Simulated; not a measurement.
All cells below were computed with r2SCAN (plane-wave PAW, no spin polarisation, atoms fixed as given).

**Question.** Which of them gave these results: gap on the mesh 2.75 eV, pressure -2.0 GPa, largest force 0.25 eV/Å, largest positive Bader charge +1.53 e?
A.
ZnBr2 (500 eV, 3×5×3 mesh on the cell that ran, as a rule the primitive one, fermi-dirac 0.0353 eV)
```
CELL_PARAMETERS angstrom
5.77404 3.39166 -0.03596
-1.95225 3.43943 0.07582
-0.07523 -2.19694 5.96488
ATOMIC_POSITIONS crystal
Zn 0.99335 0.01895 0.02331
Zn 0.47297 0.56440 0.00388
Br 0.13310 0.39074 0.76710
Br 0.61133 0.85459 0.77457
Br 0.40365 0.14501 0.26937
Br 0.86810 0.66204 0.24050
```
B.
ThH2 (500 eV, 9×9×9 mesh on the cell that ran, as a rule the primitive one, methfessel-paxton 0.1251 eV)
Space group I4/mmm (No. 139). a = 4.080 Å, b = 4.080 Å, c = 5.006 Å, α = 90.00°, β = 90.00°, γ = 90.00°
| atom | site | symmetry | x | y | z |
| --- | --- | --- | --- | --- | --- |
| Th | 2a | 4/mmm | 0.0000 | 0.0000 | 0.0000 |
| H | 4d | -4m2 | 0.0000 | 0.5000 | 0.2500 |
C.
BaZnSO (500 eV, 7×7×4 mesh on the cell that ran, as a rule the primitive one, fermi-dirac 0.1 eV)
```cif
data_structure
_symmetry_space_group_name_H-M 'Cmcm'
_symmetry_Int_Tables_number 63
_cell_length_a 3.9957
_cell_length_b 12.9637
_cell_length_c 6.1697
_cell_angle_alpha 90.000
_cell_angle_beta 90.000
_cell_angle_gamma 90.000
_cell_volume 319.58
loop_
_atom_site_label
_atom_site_type_symbol
_atom_site_symmetry_multiplicity
_atom_site_Wyckoff_symbol
_atom_site_fract_x
_atom_site_fract_y
_atom_site_fract_z
_atom_site_occupancy
Ba1 Ba 4 c 0.00000 0.39205 0.75000 1
Zn1 Zn 4 c 0.00000 0.09778 0.75000 1
S1 S 4 c 0.50000 0.19394 0.75000 1
O1 O 4 a 0.00000 0.00000 0.50000 1
```

**Answer.** C. The others gave ZnBr2: gap 3.29 eV, -1.1 GPa; ThH2: no gap, -2.0 GPa.

Origins: ZnBr2, a known structure type with other elements, at an estimated volume; ThH2, a database entry at a rescaled volume; BaZnSO, a database entry at a rescaled volume. Caveats for one or more cells: an odd or shifted mesh can miss the band edges, so this level's true gap may be smaller.

Cost: 3 timed runs behind this (inputs of 3 to 8 atoms) needed 22 s to 1.9 min of wall time each, on one thread (processor not recorded). The program was a development build.
